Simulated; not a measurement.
## Run times of several calculations on AlN with Ti replacing Al

AlN with Ti replacing Al, cell charge +1. Cell: 32 atoms, space group P3m1, a = 6.226 Å, b = 6.226 Å, c = 9.962 Å, α = 90.00°, β = 90.00°, γ = 120.00°.

All runs are DFT with the program on 1 thread of Intel Xeon Platinum 8488C (Sapphire Rapids) (x86_64; 4 cores open to the job, memory cap 3.0 GiB, no GPU), a shared host.

Question: Rank the runs by wall time, shortest first.
A. relaxation of the ions, PBE, 420 eV, 4×4×2 k-points, smearing 0.01 eV
B. single point, PBE, 420 eV, 4×4×2 k-points, smearing 0.01 eV
C. single point at relaxed positions, r2SCAN, 500 eV, 4×4×2 k-points, smearing 0.01 eV

Answer: B (27 s, 0.73 GiB), C (50 s, 1.3 GiB), A (77 s, 0.8 GiB).
